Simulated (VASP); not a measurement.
Wanted: an ASE script for a VASP 6.6.1 run.

```
Task                   : single point
Functional             : PBEsol
Potentials or basis    : VASP PAW PBE potentials, release 54 (Te, Cd)
Cutoff                 : 520 eV
k mesh                 : 7 × 7 × 4
Occupations            : gaussian, width 0.02 eV
Spin                   : no spin polarisation
Further INCAR settings : ALGO = Fast; EDIFF = 1.00e-06
```

The structure of CdTe lies in CdTe.cif:

```cif
data_CdTe
_cell_length_a 4.67575241
_cell_length_b 4.67575241
_cell_length_c 7.63690300
_cell_angle_alpha 90.00000000
_cell_angle_beta 90.00000000
_cell_angle_gamma 119.35756683
_space_group_name_H-M_alt 'P1'
_space_group_name_Hall 'P 1'
_space_group_IT_number 1
loop_
_space_group_symop_operation_xyz
'x,y,z'
loop_
_atom_site_label
_atom_site_type_symbol
_atom_site_symmetry_multiplicity
_atom_site_Wyckoff_symbol
_atom_site_fract_x
_atom_site_fract_y
_atom_site_fract_z
_atom_site_occupancy
Te1 Te 1 a 0.1821900000 0.8178100000 0.6248270000 1
Te2 Te 1 a 0.8178100000 0.1821900000 0.1248270000 1
Cd1 Cd 1 a 0.8484730000 0.1515270000 0.5001730000 1
Cd2 Cd 1 a 0.1515270000 0.8484730000 0.0001730000 1
```

Measurements of this composition are mostly on another form, of space group No. 216.

These files were run (other wordings do the same):

run.py

```python
from ase.calculators.vasp import Vasp
from ase.dft.bandgap import bandgap
from ase.io import read

atoms = read('CdTe.cif')
calc = Vasp(
    directory='calc',
    xc='pbesol',
    pp='PBE',
    setups='recommended',
    pp_version='54',
    prec='Accurate',
    encut=520,
    ediff=1e-06,
    ismear=0,
    sigma=0.02,
    lreal=False,
    lasph=True,
    nelm=80,
    algo='Fast',
    isif=2,
    lwave=False,
    lcharg=False,
    kpts=[7, 7, 4],
    gamma=True,
)
atoms.calc = calc

print('energy (eV):', atoms.get_potential_energy())
print('free energy (eV):', atoms.get_potential_energy(force_consistent=True))
print('forces (eV/A):')
print(atoms.get_forces())
print('stress (eV/A^3, Voigt):', atoms.get_stress())
print('Fermi level (eV):', calc.get_fermi_level())
gap, top, bottom = bandgap(calc)
print('band gap (eV):', gap, 'from (spin, k, band)', top, 'to', bottom)
```

Potentials or basis: VASP PAW PBE potentials, release 54 (Te, Cd).

The run is started by

```console
$ python run.py
```

It gave:

| Item | Value |
| --- | --- |
| Pressure | -2.1 GPa |
| Largest force | 0.074 eV/Å |
| Band gap on the k mesh | 0.50 eV, direct |

Caveat: the PAW data sets were made with another functional, which shifts forces and pressure a little; spin-orbit coupling is left out, which moves the levels of the heavy elements.

Wall time 56 s on 1 thread of Intel(R) Xeon(R) 6975P-C (Granite Rapids), with other jobs on the host, peak memory 0.34 GiB.
